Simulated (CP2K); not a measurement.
# AlP (R3m) in CP2K: notebook, part 2 of 2

CP2K 2026.2.

## (3) Band structure, PBE (strain_c = 0.04)

Input file alp_bands.inp:

```
&GLOBAL
  PROJECT alp_bands
  RUN_TYPE ENERGY_FORCE
  PRINT_LEVEL LOW
&END GLOBAL
&FORCE_EVAL
  METHOD QS
  STRESS_TENSOR ANALYTICAL
  &DFT
    BASIS_SET_FILE_NAME BASIS_MOLOPT_UZH
    POTENTIAL_FILE_NAME POTENTIAL_UZH
    &MGRID
      CUTOFF 450
      REL_CUTOFF 60
      NGRIDS 5
    &END MGRID
    &QS
      METHOD GPW
      EPS_DEFAULT 1.0E-10
    &END QS
    &KPOINTS
      SCHEME MONKHORST-PACK 8 8 8
      GAMMA_CENTERED T
      SYMMETRY T
      SYMMETRY_BACKEND SPGLIB
    &END KPOINTS
    &SCF
      SCF_GUESS ATOMIC
      EPS_SCF 1.0E-6
      MAX_SCF 100
      ADDED_MOS 10
      CHOLESKY OFF
      EPS_EIGVAL 1.0E-7
      &DIAGONALIZATION ON
        ALGORITHM STANDARD
      &END DIAGONALIZATION
      &MIXING ON
        METHOD BROYDEN_MIXING
        ALPHA 0.4
        BETA 1.5
        NBUFFER 8
      &END MIXING
      &SMEAR ON
        METHOD FERMI_DIRAC
        ELECTRONIC_TEMPERATURE [K] 580.226
      &END SMEAR
    &END SCF
    &XC
      &XC_FUNCTIONAL
        &GGA_X_PBE
        &END GGA_X_PBE
        &GGA_C_PBE
        &END GGA_C_PBE
      &END XC_FUNCTIONAL
    &END XC
    &PRINT
      &KPOINTS ON
      &END KPOINTS
      &MULLIKEN ON
      &END MULLIKEN
      &MO ON
        ENERGIES T
        OCCUPATION_NUMBERS T
        &EACH
          QS_SCF 0
        &END EACH
        ADD_LAST NUMERIC
      &END MO
      &BAND_STRUCTURE
        FILE_NAME bands.bs
        ADDED_MOS 4
        &KPOINT_SET
          UNITS B_VECTOR
          NPOINTS 6
          SPECIAL_POINT GAMMA 0.00000000 0.00000000 0.00000000
          SPECIAL_POINT L 0.00000000 -0.50000000 0.00000000
          SPECIAL_POINT B1 0.48742604 -0.25628698 0.24371302
        &END KPOINT_SET
        &KPOINT_SET
          UNITS B_VECTOR
          NPOINTS 6
          SPECIAL_POINT B 0.25628698 -0.25628698 0.50000000
          SPECIAL_POINT Z 0.00000000 0.00000000 0.50000000
          SPECIAL_POINT GAMMA 0.00000000 0.00000000 0.00000000
          SPECIAL_POINT X 0.37185651 -0.37185651 0.00000000
        &END KPOINT_SET
        &KPOINT_SET
          UNITS B_VECTOR
          NPOINTS 6
          SPECIAL_POINT Q 0.37185651 -0.25628698 0.37185651
          SPECIAL_POINT F 0.50000000 0.00000000 0.50000000
          SPECIAL_POINT P1 0.38443047 0.00000000 0.62814349
          SPECIAL_POINT Z 0.00000000 0.00000000 0.50000000
        &END KPOINT_SET
        &KPOINT_SET
          UNITS B_VECTOR
          NPOINTS 6
          SPECIAL_POINT L 0.00000000 -0.50000000 0.00000000
          SPECIAL_POINT P 0.00000000 -0.38443047 0.37185651
        &END KPOINT_SET
      &END BAND_STRUCTURE
    &END PRINT
  &END DFT
  &SUBSYS
    &CELL
      ABC 3.8544390642 3.8544390643 3.9578914850
      ALPHA_BETA_GAMMA 60.8609448082 60.8609448088 60.0000000005
      PERIODIC XYZ
    &END CELL
    &COORD
      SCALED
      P   0.7500000000 0.7500000000 0.7500000000
      Al  0.0000000000 0.0000000000 0.0000000000
    &END COORD
    &KIND P
      BASIS_SET TZVP-MOLOPT-PBE-GTH-q5
      POTENTIAL GTH-PBE-q5
    &END KIND
    &KIND Al
      BASIS_SET TZVP-MOLOPT-PBE-GTH-q3
      POTENTIAL GTH-PBE-q3
    &END KIND
    &PRINT
      &ATOMIC_COORDINATES ON
      &END ATOMIC_COORDINATES
      &CELL ON
      &END CELL
    &END PRINT
  &END SUBSYS
  &PRINT
    &FORCES ON
    &END FORCES
    &STRESS_TENSOR ON
    &END STRESS_TENSOR
  &END PRINT
&END FORCE_EVAL
```

Potentials or basis: POTENTIAL_UZH P GTH-PBE-q5, Al GTH-PBE-q3; TZVP-MOLOPT-PBE-GTH basis.

The run is started by

```sh
> OMP_NUM_THREADS=1 cp2k.psmp -i alp_bands.inp -o alp_bands.out
```

Results (log left out):

```yaml
Free_energy: -236.9351 eV
Pressure: -0.4 GPa
Largest_force: 0.278 eV/Å
Band_gap_on_the_k_mesh: 1.64 eV, indirect (least direct gap 2.84 eV)
Band_gap_along_the_path: 1.64 eV, indirect (least direct gap 2.84 eV)
Mulliken_charges: P -0.57; Al +0.57 e
```

Forces on the atoms (eV/Å):
```
P    0.000  0.000 -0.278
Al   0.000  0.000  0.278
```

Stress tensor (GPa, compression positive):
```
 1.62  0.00  0.00
 0.00  1.62  0.00
 0.00  0.00 -4.51
```

Levels at the corners of the path, in eV from the valence-band top:
```
point  band 1  band 2  band 3  band 4  band 5  band 6  band 7  band 8  band 9
    Γ  -11.38   -0.15    0.00    0.00    2.84    4.30    4.69    4.69   10.35
    L   -9.73   -5.44   -0.85   -0.83    2.58    4.83    5.22    9.34   12.71
   B1   -9.11   -4.89   -3.10   -2.75    4.39    5.74    6.49    7.03   11.11
    B   -9.11   -4.89   -3.10   -2.75    4.39    5.74    6.49    7.03   11.11
    Z   -9.94   -5.44   -0.64   -0.64    3.01    5.22    5.22    9.36   12.96
    Γ  -11.38   -0.15    0.00    0.00    2.84    4.30    4.69    4.69   10.35
    X   -9.16   -4.97   -3.35   -1.80    2.43    5.61    8.41    8.91    9.45
    Q   -9.16   -4.97   -3.35   -1.80    2.43    5.61    8.41    8.91    9.45
    F   -9.16   -5.26   -2.19   -1.96    1.64    2.62   10.75   10.75   12.87
   P1   -9.22   -5.00   -3.33   -1.64    2.62    4.94    8.77    8.86    9.89
    Z   -9.94   -5.44   -0.64   -0.64    3.01    5.22    5.22    9.36   12.96
    L   -9.73   -5.44   -0.85   -0.83    2.58    4.83    5.22    9.34   12.71
    P   -9.22   -5.00   -3.33   -1.64    2.62    4.94    8.77    8.86    9.89
```

Caveat: Mulliken charges move with the basis; the basis of atomic orbitals isn't converged, which shifts pressures, moduli and gaps.

## (4) Band structure, PBE (strain_c = 0.06)

alp_bands.inp: that of step 3 with these lines changed.

```diff
@@ -76,3 +76,3 @@
           SPECIAL_POINT L 0.00000000 -0.50000000 0.00000000
-          SPECIAL_POINT B1 0.48742604 -0.25628698 0.24371302
+          SPECIAL_POINT B1 0.48166607 -0.25916696 0.24083304
         &END KPOINT_SET
@@ -81,6 +81,6 @@
           NPOINTS 6
-          SPECIAL_POINT B 0.25628698 -0.25628698 0.50000000
+          SPECIAL_POINT B 0.25916696 -0.25916696 0.50000000
           SPECIAL_POINT Z 0.00000000 0.00000000 0.50000000
           SPECIAL_POINT GAMMA 0.00000000 0.00000000 0.00000000
-          SPECIAL_POINT X 0.37185651 -0.37185651 0.00000000
+          SPECIAL_POINT X 0.37041652 -0.37041652 0.00000000
         &END KPOINT_SET
@@ -89,5 +89,5 @@
           NPOINTS 6
-          SPECIAL_POINT Q 0.37185651 -0.25628698 0.37185651
+          SPECIAL_POINT Q 0.37041652 -0.25916696 0.37041652
           SPECIAL_POINT F 0.50000000 0.00000000 0.50000000
-          SPECIAL_POINT P1 0.38443047 0.00000000 0.62814349
+          SPECIAL_POINT P1 0.38875045 0.00000000 0.62958348
           SPECIAL_POINT Z 0.00000000 0.00000000 0.50000000
@@ -98,3 +98,3 @@
           SPECIAL_POINT L 0.00000000 -0.50000000 0.00000000
-          SPECIAL_POINT P 0.00000000 -0.38443047 0.37185651
+          SPECIAL_POINT P 0.00000000 -0.38875045 0.37041652
         &END KPOINT_SET
@@ -105,4 +105,4 @@
     &CELL
-      ABC 3.8544390642 3.8544390643 3.9578914850
-      ALPHA_BETA_GAMMA 60.8609448082 60.8609448088 60.0000000005
+      ABC 3.8544390642 3.8544390643 4.0100988294
+      ALPHA_BETA_GAMMA 61.2759570978 61.2759570984 60.0000000005
       PERIODIC XYZ
```

Potentials or basis: POTENTIAL_UZH P GTH-PBE-q5, Al GTH-PBE-q3; TZVP-MOLOPT-PBE-GTH basis.

The run is started by

```sh
> OMP_NUM_THREADS=1 cp2k.psmp -i alp_bands.inp -o alp_bands.out
```

alp_bands.out:

```text

 CP2K| version string:                                       CP2K version 2026.2
 CP2K| Input file name                                             alp_bands.inp

 GLOBAL| Force Environment number                                              1
 GLOBAL| Basis set file name                                    BASIS_MOLOPT_UZH
 GLOBAL| Potential file name                                       POTENTIAL_UZH
 GLOBAL| MM Potential file name                                     MM_POTENTIAL
 GLOBAL| Coordinate file name                                      __STD_INPUT__
 GLOBAL| Method name                                                        CP2K
 GLOBAL| Project name                                                  alp_bands
 GLOBAL| Run type                                                   ENERGY_FORCE
 GLOBAL| FFT library                                                       FFTW3
[... 8 lines left out ...]
 GLOBAL| CPU model name                                                  UNKNOWN

 CELL| Volume [angstrom^3]:                                            42.921453
 CELL| Vector a [angstrom]:       3.854     0.000     0.000   |a| =     3.854439
 CELL| Vector b [angstrom]:       1.927     3.338     0.000   |b| =     3.854439
 CELL| Vector c [angstrom]:       1.927     1.113     3.336   |c| =     4.010099
 CELL| Angle (b,c), alpha [degree]:                                    61.275957
 CELL| Angle (a,c), beta  [degree]:                                    61.275957
 CELL| Angle (a,b), gamma [degree]:                                    60.000000
 CELL| Numerically orthorhombic:                                              NO
 CELL| Periodicity                                                           XYZ

 CELL_REF| Volume [angstrom^3]:                                        42.921453
 CELL_REF| Vector a [angstrom     3.854     0.000     0.000   |a| =     3.854439
 CELL_REF| Vector b [angstrom     1.927     3.338     0.000   |b| =     3.854439
 CELL_REF| Vector c [angstrom     1.927     1.113     3.336   |c| =     4.010099
 CELL_REF| Angle (b,c), alpha [degree]:                                61.275957
 CELL_REF| Angle (a,c), beta  [degree]:                                61.275957
 CELL_REF| Angle (a,b), gamma [degree]:                                60.000000
 CELL_REF| Numerically orthorhombic:                                          NO
 CELL_REF| Periodicity                                                       XYZ
[... 12 lines left out ...]
                             - Atoms:                                          2
                             - Shell sets:                                     2
                             - Shells:                                        14
                             - Primitive Cartesian functions:                  8
                             - Cartesian basis functions:                     36
                             - Spherical basis functions:                     34

  Maximum angular momentum of- Orbital basis functions:                        2
                             - Local part of the GTH pseudopotential:          0
                             - Non-local part of the GTH pseudopotential:      2

 MODULE QUICKSTEP: ATOMIC COORDINATES IN ANGSTROM

   Atom Kind Element         X             Y             Z       Z(eff)     Mass
      1    1 P    15      5.781659      3.338042      2.501973   5.0000  30.9738
      2    2 Al   13      0.000000      0.000000      0.000000   3.0000  26.9815

 SCF PARAMETERS         Density guess:                                    ATOMIC
[... 9 lines left out ...]
                        --------------------------------------------------------
                        level_shift [a.u.]:                             0.000000
                        added MOs                                        10    0
                        --------------------------------------------------------
                        Mixing method:                            BROYDEN_MIXING
[... 104 lines left out ...]
  Exchange-correlation energy:                                 -2.47917472343434
  Electronic entropic energy:                                  -0.00000000006350
  Fermi energy:                                                 0.16674375740561

  Total energy:                                                -8.70610106908746
  Total energy (extrapolated to T->0):                         -8.70610106905571

 MO| EIGENVALUES AND OCCUPATION NUMBERS FOR K POINT 1
 MO|
 MO|  Index      Eigenvalue [a.u.]        Eigenvalue [eV]             Occupation
 MO|      1              -0.231910              -6.310603               2.000000
 MO|      2              -0.036067              -0.981433               2.000000
 MO|      3               0.106929               2.909673               2.000000
 MO|      4               0.108740               2.958978               2.000000
 MO|      5               0.230802               6.280442               0.000000
 MO|      6               0.313122               8.520490               0.000000
 MO|      7               0.334230               9.094858               0.000000
 MO|      8               0.446467              12.148998               0.000000
 MO|      9               0.551556              15.008608               0.000000
 MO|     10               0.567955              15.454839               0.000000
 MO|     11               0.630375              17.153362               0.000000
 MO|     12               0.723709              19.693119               0.000000
 MO|     13               0.758354              20.635872               0.000000
[... 259 lines left out ...]
 MO|      4               0.063427               1.725941               2.000000
 MO|      5               0.272744               7.421740               0.000000
 MO|      6               0.328304               8.933613               0.000000
 MO|      7               0.389693              10.604083               0.000000
 MO|      8               0.451172              12.277015               0.000000
 MO|      9               0.498746              13.571582               0.000000
 MO|     10               0.587701              15.992150               0.000000
 MO|     11               0.664106              18.071233               0.000000
 MO|     12               0.768518              20.912446               0.000000
 MO|     13               0.800977              21.795683               0.000000
 MO|     14               0.866831              23.587680               0.000000
 MO| Sum:                                                               8.000000
 MO| E(Fermi):            0.166744 a.u.          4.537328 eV
 MO| Band gap:            0.209317 a.u.          5.695800 eV

 [... the levels of further k-points ...]

 !-----------------------------------------------------------------------------!
                     Mulliken Population Analysis

 #  Atom  Element  Kind  Atomic population                           Net charge
       1     P        1          5.571294                             -0.571294
       2     Al       2          2.428706                              0.571294
 # Total charge                              8.000000                 -0.000000

 !-----------------------------------------------------------------------------!

 KPOINTS| Band Structure Calculation
 KPOINTS| Number of k-point sets                                               4
 KPOINTS| Number of added MOs/bands                                            4
 KPOINTS| Number of k-points in set    1                                      13
 KPOINTS| In units of b-vector [2pi/Bohr]
 KPOINTS| Special point     1       GAMMA     0.000000     0.000000     0.000000
 KPOINTS| Special point     2           L     0.000000    -0.500000     0.000000
 KPOINTS| Special point     3          B1     0.481666    -0.259167     0.240833
 KPOINTS| Number of k-points in set    2                                      19
 KPOINTS| In units of b-vector [2pi/Bohr]
 KPOINTS| Special point     1           B     0.259167    -0.259167     0.500000
 KPOINTS| Special point     2           Z     0.000000     0.000000     0.500000
 KPOINTS| Special point     3       GAMMA     0.000000     0.000000     0.000000
 KPOINTS| Special point     4           X     0.370417    -0.370417     0.000000
 KPOINTS| Number of k-points in set    3                                      19
 KPOINTS| In units of b-vector [2pi/Bohr]
 KPOINTS| Special point     1           Q     0.370417    -0.259167     0.370417
 KPOINTS| Special point     2           F     0.500000     0.000000     0.500000
 KPOINTS| Special point     3          P1     0.388750     0.000000     0.629583
 KPOINTS| Special point     4           Z     0.000000     0.000000     0.500000
 KPOINTS| Number of k-points in set    4                                       7
 KPOINTS| In units of b-vector [2pi/Bohr]
 KPOINTS| Special point     1           L     0.000000    -0.500000     0.000000
 KPOINTS| Special point     2           P     0.000000    -0.388750     0.370417

 ENERGY| Total FORCE_EVAL ( QS ) energy [hartree]             -8.706100762926516

 FORCES| Atomic forces [hartree/bohr]
 FORCES|   Atom     x               y               z               |f|
 FORCES|      1  2.12541889E-10  7.13212355E-08 -6.54705262E-03   6.54705262E-03
 FORCES|      2 -8.90142388E-10 -7.16858136E-08  6.54709142E-03   6.54709142E-03
 FORCES| Sum    -6.77600499E-10 -3.64578092E-10  3.87982880E-08
 FORCES| Total atomic force                                       3.88059172E-08

 STRESS| Analytical stress tensor [bar]
 STRESS|                        x                   y                   z
 STRESS|      x        1.10346189555E+04   1.74543371880E-02   4.19263817789E-02
 STRESS|      y        1.74543371880E-02   1.10345875892E+04  -4.83884032556E-02
 STRESS|      z        4.19263817789E-02  -4.83884032556E-02  -7.29713262697E+04
 STRESS| 1/3 Trace                                            -1.69673732417E+04
 STRESS| Determinant                                          -8.88516888041E+12

 STRESS| Eigenvectors and eigenvalues of the analytical stress tensor [bar]
 STRESS|                        1                   2                   3
 STRESS| Eigenvalues  -7.29713262698E+04   1.10345798072E+04   1.10346267376E+04
 STRESS|      x          -0.000000499088     -0.407211002058      0.913334111814
 STRESS|      y           0.000000576012      0.913334111814      0.407211002058
 STRESS|      z           1.000000000000     -0.000000729326      0.000000221276
```

What came out:

* Free energy: -236.9050 eV
* Pressure: -1.7 GPa
* Largest force: 0.337 eV/Å
* Band gap on the k mesh: 1.63 eV, indirect (least direct gap 2.55 eV)
* Band gap along the path: 1.63 eV, indirect (least direct gap 2.55 eV)
* Mulliken charges: P -0.57; Al +0.57 e

Forces in eV/Å, atoms in the order of the input:
```
P    0.000  0.000 -0.337
Al   0.000  0.000  0.337
```

Levels at the corners of the path, in eV from the valence-band top:
```tsv
point	band 2	band 3	band 4	band 5	band 6	band 7
Γ	-0.23	0.00	0.00	2.55	4.23	4.72
L	-5.39	-0.88	-0.86	2.42	4.70	5.26
B1	-4.87	-3.07	-2.70	4.31	5.52	6.45
B	-4.87	-3.07	-2.70	4.31	5.52	6.45
Z	-5.39	-0.59	-0.59	3.06	5.26	5.26
Γ	-0.23	0.00	0.00	2.55	4.23	4.72
X	-4.94	-3.31	-1.82	2.38	5.69	8.12
Q	-4.94	-3.31	-1.82	2.38	5.69	8.12
F	-5.22	-2.23	-1.90	1.63	2.63	10.46
P1	-4.98	-3.28	-1.60	2.66	4.72	8.58
Z	-5.39	-0.59	-0.59	3.06	5.26	5.26
L	-5.39	-0.88	-0.86	2.42	4.70	5.26
P	-4.98	-3.28	-1.60	2.66	4.72	8.58
```

Caveat: Mulliken charges move with the basis; the basis of atomic orbitals isn't converged, which shifts pressures, moduli and gaps.

## (5) The runs side by side

| cell | gap on the mesh (eV) | pressure (GPa) | largest force (eV/Å) |
| --- | --- | --- | --- |
| strain_c = -0.04 | 1.43 | 7.1 | 0.56 |
| strain_c = 0.04 | 1.64 | -0.4 | 0.28 |
| strain_c = 0.06 | 1.63 | -1.7 | 0.34 |

Alike in all rows: task band structure; level PBE; potentials or basis POTENTIAL_UZH P GTH-PBE-q5, Al GTH-PBE-q3; TZVP-MOLOPT-PBE-GTH basis; no spin polarisation; k mesh 8 × 8 × 8; smearing fermi-dirac 0.05 eV.

Caveats: the basis of atomic orbitals isn't converged, which shifts pressures, moduli and gaps.

Absolute energies hang on the potentials; compare differences alone.
